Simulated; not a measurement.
**SnIr: settings compared**

input.yaml:

```yaml
crystal:
  lattice:
    - [3.98118287, 0.0, 0.0]
    - [-1.99059144, 3.4478044, 0.0]
    - [0.0, 0.0, 5.63167326]
  atoms:
    - { symbol: Ir, position: [0.0, 0.0, 0.0] }
    - { symbol: Ir, position: [0.0, 0.0, 0.5] }
    - { symbol: Sn, position: [0.3333, 0.6667, 0.25] }
    - { symbol: Sn, position: [0.6666, 0.3333, 0.75] }
  symmetry: { tolerance: 0.0003 }
kpoints:
  mp_grid: { grid: [5, 5, 3], shift: [0, 0, 0] }
magnetization:
  spin_polarized: false
scf:
  occupations: { method: gaussian, width: 0.2276 }
hamiltonian:
  pseudopotentials: { kind: paw }
  xc: r2scan
basis:
  ecutwfc: 500
output:
  forces: true
  stress: true
  eigenvalues: true
```

The command:

```bash
dft run input.yaml --threads 1 --pin off --max-ram 2560MiB --backend cpu --events-out ev --progress --plain --runs-dir out
```

Origin of the cell: a database entry, scaled a little.

Output of this run (shortened):

```
Warning: the atoms were moved onto the symmetric positions of the space group found under crystal.symmetry.tolerance 3.0e-4 (fractional; no operation is sought that the atoms, as they stand i […]
Pseudopotentials: kind: paw
Pseudopotential: Ir, paw, valence charge 17, recommended cutoff 500 eV (meta_gga), Ir.paw
Pseudopotential: Sn, paw, valence charge 14, recommended cutoff 500 eV (meta_gga), Sn.paw
Functional definition: r2SCAN
  exchange = r2scan_x(k0 = k0, k1 = k1, a1 = a1)
  correlation = r2scan_c
Crystal: 4 atoms, lattice volume = 77.302 Å³
Basis set: ecut = 500 eV, 1995 PW (Γ), exchange–correlation on 120×120×180 points (64 copies of the dense FFT grid, shifted against one another)
Bands: 38, of which v1, the nominal top of the filled ones, is band 31 counted from 1 (30 counted from 0)
Symmetry: 24 space group operations
[… 8 lines left out …]
Initial density: superposition of atomic densities (neutral atoms: chi_scale 0, normalization atom), corrected by the library's trained network
Functional: x = r2scan, c = r2scan; τ floored in thin density (d = 2e-4 eV/Å³)
SCF iter   1: F=—  HF=-35975.651225 eV  Δρ=1.38e-2  dr2=2.19e-1  dr2_τ=1.32e-1
SCF iter   2: F=—  HF=-35975.676201 eV  Δρ=4.73e-3  dr2=1.84e-2  dr2_τ=6.96e-3
SCF iter   3: F=—  HF=-35975.676330 eV  Δρ=1.82e-3  dr2=2.68e-3  dr2_τ=8.21e-5
SCF iter   4: F=—  HF=-35975.676191 eV  Δρ=4.22e-4  dr2=1.59e-4  dr2_τ=7.03e-6
SCF iter   5: F=—  HF=-35975.676224 eV  Δρ=1.55e-4  dr2=2.90e-5  dr2_τ=8.89e-7
SCF iter   6: F=—  HF=-35975.676205 eV  Δρ=3.44e-5  dr2=1.50e-6  dr2_τ=2.56e-8
SCF iter   7: F=—  HF=-35975.676205 eV  Δρ=1.26e-5  dr2=2.25e-7  dr2_τ=1.80e-8
SCF iter   8: F=-35975.676205 eV  HF=-35975.676205 eV  Δρ=2.79e-6  dr2=7.38e-9  dr2_τ=7.74e-10
SCF 1 converged in 8 iterations: F = -35975.676205 eV  dr2 = 7.38e-9
SCF converged after 8 iterations
Free energy (F): -35975.676205 eV
Harris-Foulkes:  -35975.676205 eV  (|F-HF|=1.29e-9)
Internal energy: -35975.612069 eV  (E = F + TS)
E sigma→0 (E₀):  -35975.644137 eV
Entropy (-TS):   -0.064135 eV (-16.034 meV/atom)
Fermi energy:    16.254504 eV
--- Per-component energies (eV) ---
  E_band       = -489.762329
  E_kinetic    = 1629.313009
  E_local      = -4508.040184  (includes V_loc(G=0)·N_el)
  E_nonlocal   = 87.474359
  E_hartree    = 2172.860359
  E_xc         = -1259.887582
  E_vxc        = -876.948855  (∫ρ·V_xc dr)
  E_paw        = -26828.011540  (= ΣΔE_a)
  E_vpaw       = -1222.552607  (= ΣTr[D̂ρ^β])
  E_aug_tail   = -0.000055  (compensation charges beyond the density's cutoff)
  E_vtau       = 55.276994  (kinetic-family band-sum trace: ∫τ·v_τ [+ j·A + Jᵃ·Aᵃ] dr)
  E_ewald      = -7270.157288
  E_core_change = 0.836853  (= ΣΔE_core)
  E_smearing   = -0.064135  (= −TS)
  Σ components = -35975.676205   (vs F -35975.676205, Δ=0.00e0)
--- Forces (eV/Å), atoms counted from 1 ---
  atom   1  Ir    -0.000000     0.000000    -0.000000
  atom   2  Ir     0.000000     0.000000     0.000000
  atom   3  Sn     0.000000     0.000000     0.000000
  atom   4  Sn    -0.000000    -0.000000     0.000000
  max |Σ_I F_I| component: 4.63e-18 eV/Å
--- Stress (GPa, compression-positive) ---
        0.519492       0.000000       0.000000
       -0.000000       0.519492       0.000000
        0.000000       0.000000       2.256918
  P = ⅓ Tr σ = 1.0986 GPa (10.986 kbar)
```

The same input was run again with these changes:

1. `scf.mixing.preconditioner` default → kerker_dos
2. `hamiltonian.xc` r2scan → pbesol
3. `hamiltonian.hubbard` default → { sites: [{ species: Ir, l: d, u_eff: 1.0 }], double_counting: fll }
4. `hamiltonian.hubbard` default → { sites: [{ species: Ir, l: d, u_eff: 4.0 }], double_counting: fll }; `scf.lower_state_search` default → "off"

```csv
run,end,SCF iterations,P (GPa),max force component (eV/Å),moment (μB),ΔE(σ→0) (meV/atom)
base,converged,8,1.10,0.000,–,0
1,converged,8,1.10,0.000,–,0.00
2,converged,6,-0.99,0.000,–,–
3,converged,9,0.67,0.000,–,–
4,converged,8,-0.40,0.000,–,–
```

Energies are compared only where functional, datasets, charge and starting cell are the same.

Caveats of the base run: no moments, though an odd count or open d shells may carry them; no spin-orbit coupling, though heavy elements are present; the k mesh is coarse if the cell is a metal; wide smearing.

The base run took 2.9 s of wall time on 1 CPU thread(s) of a shared host, from the program's own first density.
